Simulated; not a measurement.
Two structures of Ti$_{6}$O under several functionals

Plane-wave DFT with scalar-relativistic PAW potentials (420 eV, r2SCAN 500 eV). Each structure was relaxed within its symmetry at each level.
A. P-31m, 7 atoms in the computed cell, a = 5.114 Å, c = 4.749 Å; sites (symmetry × multiplicity) Ti ..m × 6, O -3.m × 1
B. P-31c, 14 atoms in the computed cell, a = 5.115 Å, c = 9.488 Å; sites (symmetry × multiplicity) Ti 1 × 12, O 3.2 × 2
(cells at PBE)

Task: Does the choice of functional change which is lower?

Result:
| level | E(B) − E(A) (meV/atom) | V(A) (Å³/atom) | V(B) (Å³/atom) |
| --- | --- | --- | --- |
| PBE | -11.8 | 15.37 | 15.36 |
| r2SCAN | -11.9 | 15.23 | 15.22 |

No: at every level B is lower; the difference varies by 0.1 meV/atom between levels.

Spin polarisation was left out, and a magnetic state may lie lower.

Run times: 4 timed runs behind this (inputs of 7 to 14 atoms) needed 2.7 to 6.4 min of wall time each, on 1 to 4 threads of various Arm Neoverse and Intel Xeon processors. The hosts were shared, so the times are rough. The program was a development build.
